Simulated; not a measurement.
Before relaxation, 1 SiH4 a cell, upright, over a bridge Co-Co site (CoSi2, Fm-3m (No. 225), (1 1 1) face):

```xyz
29
Lattice="7.5013 0.0000 0.0000 -3.7507 6.4963 0.0000 0.0000 0.0000 24.5798" Properties=species:S:1:pos:R:3 pbc="T T T"
Si    1.8753    3.2482    8.0000
Si    3.7507    0.0000    8.0000
Si   -1.8753    3.2482    8.0000
Si    0.0000    0.0000    8.0000
Co    1.8753    1.0827    8.7656
Co    0.0000    4.3309    8.7656
Co    5.6260    1.0827    8.7656
Co    3.7507    4.3309    8.7656
Si    3.7507    2.1654    9.5312
Si    1.8753    5.4136    9.5312
Si    0.0000    2.1654    9.5312
Si   -1.8753    5.4136    9.5312
Si    3.7507    4.3309   11.0294
Si    5.6260    1.0827   11.0294
Si    0.0000    4.3309   11.0294
Si    1.8753    1.0827   11.0294
Co    3.7507    2.1654   11.8612
Co    1.8753    5.4136   11.8612
Co    0.0000    2.1654   11.8612
Co   -1.8753    5.4136   11.8612
Si   -1.8753    3.2482   12.5633
Si    0.0000    0.0000   12.5633
Si    1.8753    3.2482   12.5633
Si    3.7507    0.0000   12.5633
H     0.9377    0.5414   14.4533
Si    0.9377    0.5414   15.9333
H     1.7907   -0.5571   16.4395
H     1.4624    1.8293   16.4395
H    -0.4401    0.3518   16.4395
```

Theory: DFT PBE+D3(BJ), scalar-relativistic, plane waves, PAW. Plane waves to 420 eV, a k mesh through Γ of 3×3×1 on the computed 29-atom cell and Gaussian smearing (0.10 eV); no spin polarisation. The cell repeats along c with a dipole correction in the vacuum.

Atoms 1, 2, 3, 4, 5, 6, 7, 8, 9, 10, 11, 12 (counted from 1) are held. The cell is fixed. Force threshold 0.04 eV/Å.

```
step E − E_final (eV) largest force (eV/Å)
   1             0.190                 0.526
   2             0.126                 0.084
   3             0.101                 0.097
   4             0.091                 0.032
   5             0.084                 0.115
   6             0.079                 0.188
   7             0.071                 0.240
   8             0.060                 0.204
   9             0.050                 0.125
  10             0.044                 0.122
  11             0.041                 0.135
  12             0.038                 0.062
  13             0.035                 0.046
  14             0.033                 0.062
  15             0.032                 0.071
  16             0.031                 0.050
  17             0.028                 0.066
  18             0.026                 0.120
  19             0.025                 0.135
  20             0.022                 0.131
  21             0.019                 0.142
  22             0.016                 0.159
  23             0.014                 0.144
  24             0.011                 0.123
  25             0.008                 0.076
  26             0.006                 0.044
  27             0.005                 0.050
  28             0.004                 0.062
  29             0.003                 0.085
  30             0.002                 0.076
```

(1) What is the final structure?

The end is the local minimum or symmetric point that this start leads to. The slab is only 4.6 Å thick, so the energy isn't converged with thickness.

Results:

(1)
```yaml
crystal:
  lattice:
    - [7.50131, 0.00000, 0.00000]
    - [-3.75066, 6.49633, 0.00000]
    - [0.00000, 0.00000, 24.57980]
  atoms:
    - { symbol: Si, position: [0.50000, 0.50000, 0.32547] }
    - { symbol: Si, position: [0.50000, 0.00000, 0.32547] }
    - { symbol: Si, position: [0.00000, 0.50000, 0.32547] }
    - { symbol: Si, position: [0.00000, 0.00000, 0.32547] }
    - { symbol: Co, position: [0.33333, 0.16667, 0.35662] }
    - { symbol: Co, position: [0.33333, 0.66667, 0.35662] }
    - { symbol: Co, position: [0.83333, 0.16667, 0.35662] }
    - { symbol: Co, position: [0.83333, 0.66667, 0.35662] }
    - { symbol: Si, position: [0.66667, 0.33333, 0.38777] }
    - { symbol: Si, position: [0.66667, 0.83333, 0.38777] }
    - { symbol: Si, position: [0.16667, 0.33333, 0.38777] }
    - { symbol: Si, position: [0.16667, 0.83333, 0.38777] }
    - { symbol: Si, position: [0.83303, 0.66647, 0.44873] }
    - { symbol: Si, position: [0.83338, 0.16674, 0.44875] }
    - { symbol: Si, position: [0.33346, 0.66648, 0.44873] }
    - { symbol: Si, position: [0.33348, 0.16698, 0.44875] }
    - { symbol: Co, position: [0.66659, 0.33340, 0.48272] }
    - { symbol: Co, position: [0.66662, 0.83320, 0.48267] }
    - { symbol: Co, position: [0.16681, 0.33343, 0.48271] }
    - { symbol: Co, position: [0.16665, 0.83330, 0.48209] }
    - { symbol: Si, position: [0.00021, 0.50043, 0.51107] }
    - { symbol: Si, position: [0.00018, 0.99983, 0.51098] }
    - { symbol: Si, position: [0.49999, 0.50000, 0.51153] }
    - { symbol: Si, position: [0.49968, 0.99979, 0.51096] }
    - { symbol: H, position: [0.27989, 0.07085, 0.62270] }
    - { symbol: Si, position: [0.17920, 0.85766, 0.64542] }
    - { symbol: H, position: [0.29191, 0.75199, 0.62643] }
    - { symbol: H, position: [0.18436, 0.86793, 0.70620] }
    - { symbol: H, position: [0.96098, 0.74001, 0.62652] }
```

Cost: 1 run of about 81 core-minutes, on Arm Neoverse V2 (shared hosts).